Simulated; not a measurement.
# Varying the input for LiAg

The reference input for the program (plane-wave DFT with PAW):

```yaml
crystal:
  lattice:
    - [3.12274033, 0.0, 0.0]
    - [0.0, 3.12274033, 0.0]
    - [0.0, 0.0, 3.12274033]
  atoms:
    - { symbol: Li, position: [0.5, 0.5, 0.5] }
    - { symbol: Ag, position: [0.0, 0.0, 0.0] }
basis:
  ecutwfc: 420
kpoints:
  mp_grid: { grid: [6, 6, 6] }
hamiltonian:
  xc: pbe
scf:
  occupations: { method: gaussian, width: 0.1 }
output:
  forces: true
  stress: true
  eigenvalues: true
```

Command:

```bash
dft run input.yaml --threads 1 --pin off --max-ram 1331MiB --backend cpu --events-out ev --progress --plain --runs-dir out
```

The run converges in 6 SCF iterations on 20 irreducible k-points: pressure 3.16 GPa, no gap.

These settings were drawn at random to show what each does; none of the numbers is a converged property of the crystal. Each trial's input is given as a difference from the reference's; energies are extrapolated to zero smearing where there is one, and pressure is positive in compression. Charged cells sit in a uniform background, and their pressures hang on that convention.

Question: Trial 1 (one atom moved):

```diff
 crystal:
   atoms:
-    - { symbol: Ag, position: [0.0, 0.0, 0.0] }
+    - { symbol: Ag, position: [0.0, 0.0, 0.0640463115] }
 hamiltonian:
+  dispersion: d3bjatm
 scf:
-  occupations: { method: gaussian, width: 0.1 }
+  occupations: { method: tetrahedron }
+  lower_state_search: "off"
+  max_iter: 40
```

How does this run end?

Answer: The run converges in 5 SCF iterations on 40 irreducible k-points: pressure -0.26 GPa, largest force 0.524 eV/Å, no gap. It warns that the printed bands weren't solved further after the SCF; that forces and stress under tetrahedra may miss the energy's slope.

Question: Trial 2:

```diff
+total_charge: 0.25
 scf:
-  occupations: { method: gaussian, width: 0.1 }
+  occupations: { method: fermi_dirac, width: "300 K" }
```

What happens?

Answer: The run converges in 9 SCF iterations on 20 irreducible k-points: pressure 7.97 GPa (with the neutralising background of the charged cell), no gap.

Question: Trial 3:

```diff
-basis:
-  ecutwfc: 420
+basis: {}
 kpoints:
-  mp_grid: { grid: [6, 6, 6] }
+  mp_grid: { grid: [1, 1, 1], shift: [0.25, 0.25, 0.25] }
 hamiltonian:
-  xc: pbe
+  xc: lda
+  dispersion: d3bjatm
```

How does this run end?

Answer: The run converges in 7 SCF iterations on 1 irreducible k-point: pressure -15.97 GPa, gap on the sampled k-points 7.33 eV (the reference is a metal, so it comes from the sampling or the changed settings). It warns that the dispersion damping is borrowed from another functional.

Question: Trial 4:

```diff
 crystal:
   atoms:
-    - { symbol: Ag, position: [0.0, 0.0, 0.0] }
+    - { symbol: Ag, position: [0.0, 0.0, 0.0], spin: -0.8 }
 kpoints:
-  mp_grid: { grid: [6, 6, 6] }
+  mp_grid: { grid: [3, 7, 1], shift: [0.25, 0.25, 0.25] }
 hamiltonian:
-  xc: pbe
+  xc: blyp
 scf:
-  occupations: { method: gaussian, width: 0.1 }
+  occupations: { method: tetrahedron }
+  lower_state_search: "off"
+  mixing: { algorithm: msr1, beta: 0.73, preconditioner: ldos, q_tf: 0.68 }
+  max_iter: 62
 output:
+  populations: true
+magnetization:
+  spin_polarized: true
```

How does this run end?

Answer: The program refuses the input:

```text
  1. inconsistent input (scf.mixing.q_tf, scf.mixing.preconditioner): is only consumed by preconditioner: auto | kerker | kerker_dos | resta | local_kerker
```

Next try, with these keys changed back:

```diff
 scf:
-  mixing: { algorithm: msr1, beta: 0.73, preconditioner: ldos, q_tf: 0.68 }
```

The run converges in 14 SCF iterations on 21 irreducible k-points: pressure 2.88 GPa, no gap, cell moment 0.00 μB. It warns that the printed bands weren't solved further after the SCF; that the starting moments were lost; that the state wasn't tested for a lower one; that the mesh lowers the symmetry; that forces and stress under tetrahedra may miss the energy's slope.

Question: Trial 5:

```diff
 kpoints:
-  mp_grid: { grid: [6, 6, 6] }
+  mp_grid: { grid: [4, 7, 1], shift: [0.72, 0.82, 0.81] }
 scf:
+  mixing: { q_tf: 0.68 }
+  initial_density: { chi_scale: 0, normalization: atom }
+  max_iter: 54
 output:
-  forces: true
-  stress: true
+  forces: false
+  stress: false
```

What happens?

Answer: The run converges in 7 SCF iterations on 28 irreducible k-points: energy 584 meV per atom below the reference, no gap. It warns that the mesh lowers the symmetry.

Question: Trial 6:

```diff
+total_charge: 0.1
-basis:
-  ecutwfc: 420
+basis: {}
 scf:
+  self_checks: high
```

What happens?

Answer: The run converges in 7 SCF iterations on 20 irreducible k-points: pressure 5.12 GPa (with the neutralising background of the charged cell), no gap.

Wall times with 2 atoms in the input, where recorded: LDA+D3(BJ)+ATM single point, 1.6 s; PBE single point (4 runs), 1.8 to 2.5 s each; PBE+D3(BJ)+ATM single point, 3.5 s; BLYP single point, 5 s. They ran on one thread (processor not recorded). Each time covers all that its run computed. The program was a development build.
